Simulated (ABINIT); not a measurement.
# BiO in ABINIT: the effect of functional

BiO:

```
Bi O
1.0
     1.99990    1.15464    3.12233
    -1.99990    1.15464    3.12233
     0.00000   -2.30928    3.12233
Bi O
1 1
Cartesian
  0.0000 0.0000 0.0681
  0.0000 0.0000 2.5078
```

The cell comes from a database or a generator and needn't be the stable form of this composition.

Alike in all runs:

| Property | Result |
| --- | --- |
| Program | ABINIT 10.8.3 (patched build) |
| Task | single point |
| Potentials or basis | JTH PAW PBE v2.0 |
| Cutoff | 762 eV |
| k mesh | 8 × 8 × 8 |
| Occupations | fermi-dirac, width 0.05 eV |
| Spin | no spin polarisation |

| functional | pressure (GPa) |
| --- | --- |
| LDA | -5.4 |
| PBEsol | -3.4 |
| RPBE | 1.8 |
| BLYP | 3.5 |
| AM05 | -2.9 |
| r2SCAN | -2.3 |
| SCAN | -2.5 |
| revPBE | 1.3 |
| PW91 | ? |
| WC | -3.4 |

Problem. What does the run with functional PW91 give?

Solution. Pressure -0.5 GPa.

Caveats: the PAW data sets were made with another functional, which shifts forces and pressure a little; an odd number of electrons without spin polarisation forces a metal; a magnetic or distorted state may lie lower.

Runs at the PBE level aren't shown here.

Timing: 10 timed runs behind this (inputs of 2 atoms) took 1.7 to 6.7 min of wall time each (median 1.9 min), on one thread of Arm Neoverse V1. For example: revPBE single point, 1.7 min; PW91 single point, 1.8 min; PBEsol single point, 1.9 min; SCAN single point, 6.7 min. Each time covers all that its run computed. The hosts were shared with other jobs.
